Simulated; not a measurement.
## Cu2S under changes of volume

One of the cells (14.269 Å³/atom); the others are scaled copies at fixed shape and fractional positions:

```
Cu S
1.0
     0.00000    2.77648    2.77648
     2.77648    0.00000    2.77648
     2.77648    2.77648    0.00000
Cu S
2 1
Cartesian
  1.3882 1.3882 1.3882
  4.1647 4.1647 4.1647
  0.0000 0.0000 0.0000
```

The cell comes from a database or a generator and needn't be the stable form of this composition.

```yaml
Program: an electronic-structure code
Functional: PBE
Potentials_or_basis: built-in PAW
Cutoff: "420 eV (not typed: the program's choice for these potentials)"
k_mesh: 8 × 8 × 8
Occupations: fermi-dirac, width 0.05 eV
Spin: no spin polarisation
```

| volume (Å³/atom) | energy over the lowest point (meV/atom) | pressure (GPa) |
| --- | --- | --- |
| 13.413 | ? | ? |
| 13.698 | 13.37 | 6.0 |
| 13.984 | 4.89 | 3.5 |
| 14.269 | 0.59 | 1.3 |
| 14.554 | 0.00 | -0.6 |
| 14.840 | 2.71 | -2.4 |
| 15.125 | 8.34 | -3.9 |

Q: What does the run at 13.413 Å³/atom give?

A: Energy over the lowest point 26.55 meV/atom; pressure 8.8 GPa.

Worked out: A Birch-Murnaghan fit of order 3 (a polynomial in V^(-2/3)) to the other rows has its minimum at 14.46 Å³/atom with B0 = V·E''(V) = 97 GPa and B' = 4.9. It gives 26.51 meV/atom at 13.413 Å³/atom, against the run's 26.55, and -dE/dV = 8.8 GPa, against 8.8.

Energies are extrapolated to zero smearing.

Caveats: the run has no spin polarisation.

Timing: 7 timed runs behind this (PBE single point; inputs of 3 atoms) needed 1.6 to 2.2 s of wall time each (median 1.9 s), on one thread of Intel Xeon at 2.3 GHz. Launch command: `dft run input.yaml --threads 1 --pin off --max-ram 3584MiB --backend cpu --events-out ev --progress --plain --runs-dir out`. The hosts were shared, so the times are rough. The program was a development build.
